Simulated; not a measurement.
The system is TlCl.

```
Tl Cl
1.0
     0.00000    3.21955    3.21955
     3.21955    0.00000    3.21955
     3.21955    3.21955    0.00000
Tl Cl
1 1
Direct
  0.00000 0.00000 0.00000
  0.50000 0.50000 0.50000
```

The cell comes from a database or a generator and needn't be the stable form of this composition.

Base run:

| Property | Result |
| --- | --- |
| Program | unnamed code |
| Functional | revPBE |
| Potentials or basis | built-in PAW |
| Cutoff | 420 eV (not typed: the program's choice for these potentials) |
| k mesh | 7 × 7 × 7 |
| Occupations | fermi-dirac, width 0.05 eV |
| Spin | no spin polarisation |

Its results: pressure 2.2 GPa.

After a change of settings the same cell gave: pressure -1.0 GPa. Which change was it?
A. functional from revPBE to BLYP
B. functional from revPBE to r2SCAN; cutoff from 420 eV (not typed: the program's choice for these potentials) to 500 eV (not typed: the program's choice for these potentials)
C. functional from revPBE to PBEsol
D. functional from revPBE to RPBE

C.

PBEsol binds more tightly than revPBE, so the same cell stands under less pressure.

Caveats: the PAW data sets come from PBE, with cores solved anew for the run's functional, which leaves a small shift of forces and pressure.

Runs at the PBE level aren't shown here.

Time and hardware: 6 timed runs behind this (inputs of 2 atoms) took 2.5 to 6.3 s of wall time each (median 3.3 s), on 2 threads of Arm Neoverse V1. Of these: PBEsol band structure, 2.5 s; RPBE band structure, 2.6 s; BLYP band structure, 3.2 s; revPBE band structure, 3.4 s; r2SCAN band structure, 6.3 s. Each time covers all that its run computed. The hosts were shared, so the times are rough. The program was a development build.
